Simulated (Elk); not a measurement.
The system is CdTe.

```xyz
2
Lattice="0.0000 3.2050 3.2050 3.2050 0.0000 3.2050 3.2050 3.2050 0.0000" Properties=species:S:1:pos:R:3 pbc="T T T"
Te    4.8075    4.8075    4.8075
Cd    0.0000    0.0000    0.0000
```

Program: Elk 11.2.3 (patched build). Alike in all runs: task band structure; potentials or basis APW+lo; cell as given; k mesh 7 × 7 × 7; smearing fermi-dirac 0.05 eV; rgkmax 8. Hardware: 4 threads of Arm Neoverse V1 (shared host).

Problem. Order these runs on this cell by their wall time, lowest first.
A. level TB-mBJ; spin SOC, no magnetisation; tasks [0, 21]; nrmtscf 2; nempty 12; epsengy 0.01
B. level PBE; spin SOC, no magnetisation; tasks [0, 21]; nrmtscf 1.5; nempty 12; epspot 1e-06; epsengy 1e-05
C. level PBE; spin off; tasks [0, 21, 33, 43, 53]; nrmtscf 1.5; nempty 8; epspot 1e-06; epsengy 1e-05
D. level TB-mBJ; spin off; tasks [0, 21, 33, 43, 53]; nrmtscf 2; nempty 8; epsengy 0.01

Solution. C (24 s), B (88 s), D (210 s), A (900 s).

Caveats: this is a model potential without an energy functional, so only levels have meaning (some runs).

Not every run made on this cell is shown here.
